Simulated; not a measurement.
SiO2:

```xyz
9
Lattice="3.9756 2.2953 2.6165 -3.9756 2.2953 2.6165 0.0000 -4.5906 2.6165" Properties=species:S:1:pos:R:3 pbc="T T T"
Si   -0.8574   -1.4851    3.9248
Si   -0.8574    1.4851    3.9248
Si    1.7148    0.0000    3.9248
O    -1.3237    2.2953    2.6165
O     2.6496   -0.0013    2.6165
O    -1.3259   -2.2940    2.6165
O     0.7574    1.3118    3.9248
O     0.7574   -1.3118    3.9248
O    -1.5148    0.0000    3.9248
```

The cell comes from a database or a generator and needn't be the stable form of this composition.

```yaml
Program: an electronic-structure code
Task: relaxation of cell and atoms
Functional: PBE
Potentials_or_basis: built-in PAW
Cutoff: "420 eV (not typed: the program's choice for these potentials)"
k_mesh: 5 × 5 × 5
Occupations: fermi-dirac, width 0.05 eV
Spin: no spin polarisation
```

At the start: volume 15.92 Å³/atom.

Q: Where does the relaxation end?

A: It ends after 8 steps and the volume is 16.37 Å³/atom (+2.9 %); space group R32 (No. 155, to 0.05 Å).

Step by step:
```
step  energy change (eV)  largest force (eV/Å)  volume (Å³)
   1              0.0000                0.4210       143.26
   2             -0.0285                0.2620       145.15
   3             -0.0368                0.0646       147.22
   4             -0.0380                0.1101       146.90
   5             -0.0381                0.0017       146.96
   6             -0.0511                0.0018       146.96
   7             -0.0502                0.0014       147.34
   8             -0.0514                0.0015       147.34
```

Final structure:
```
Si O
1.0
     4.02013    2.32102    2.63184
    -4.02013    2.32102    2.63184
     0.00000   -4.64205    2.63184
Si O
3 6
Direct
  0.28532 0.50000 0.71468
  0.50000 0.71468 0.28532
  0.71468 0.28532 0.50000
  0.33403 0.66597 0.00000
  0.66597 0.00000 0.33403
  0.00000 0.33403 0.66597
  0.69064 0.50000 0.30936
  0.50000 0.30936 0.69064
  0.30936 0.69064 0.50000
```

Caveat: the plane-wave basis is chosen anew once the cell has moved, so the energies of steps on either side of that aren't comparable; the pressure holds a Pulay correction of +0.5 GPa for the finite cutoff.

Run time: the PBE cell relaxation behind this (9 atoms in its input) took 18 s of wall time on 4 threads of Arm Neoverse V2, with a peak memory of 0.45 GiB. The command was `dft run input.yaml --threads 4 --pin off --max-ram 11264MiB --backend cpu --events-out ev --progress --plain --runs-dir out`. The host was shared, and the program was a development build.
